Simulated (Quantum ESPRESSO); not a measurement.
**PbI2: single point with PBE**

The system is PbI2.

```xyz
3
Lattice="4.5550 0.0000 0.0000 -2.2775 3.9447 0.0000 0.0000 0.0000 6.9770" Properties=species:S:1:pos:R:3 pbc="T T T"
Pb    0.0000    0.0000    0.0000
I     2.2775    1.3149    5.1281
I     0.0000    2.6298    1.8489
```

```yaml
Program: Quantum ESPRESSO 7.5
Task: single point
Functional: PBE
Potentials_or_basis: SSSP 1.3 efficiency PBE
Cutoff: 748 eV
Density_cutoff: 5987 eV
k_mesh: 7 × 7 × 4
Occupations: fermi-dirac, width 0.05 eV
Spin: no spin polarisation
Mixing_beta: 0.5
Most_SCF_iterations: 120
SCF_threshold: 6e-10 Ry
```

```
Pressure               : 1.7 GPa
Largest force          : 0.173 eV/Å
Band gap on the k mesh : 2.22 eV, direct
```

Forces in eV/Å, atoms in the order of the input:
```
Pb   0.000  0.000  0.000
I    0.000  0.000 -0.173
I    0.000  0.000  0.173
```

Stress tensor (GPa, compression positive):
```
1.72 0.00 0.00
0.00 1.72 0.00
0.00 0.00 1.80
```

Levels at points of the mesh, in eV from the valence-band top:
```tsv
k point	band 10	band 11	band 12	band 13	band 14	band 15	band 16	band 17	band 18	band 19
(0.00, 0.00, 0.00)	-1.02	-1.02	-0.94	-0.94	-0.71	2.46	3.36	3.36	6.42	7.47
(0.00, 0.00, -0.50)	-1.16	-1.16	-0.76	-0.76	0.00	2.22	3.16	3.16	6.37	7.28
```

It took 110 s on 1 thread of Arm Neoverse V1 (shared host), peak memory 0.55 GiB.

Caveat: spin-orbit coupling is left out, which as a rule narrows the gap of such compounds by several tenths of an eV; an odd mesh through Γ misses points on the zone boundary, where band edges often lie; this functional lacks dispersion, which binds the layers, so the pressure and a relaxed spacing across them are unreliable.
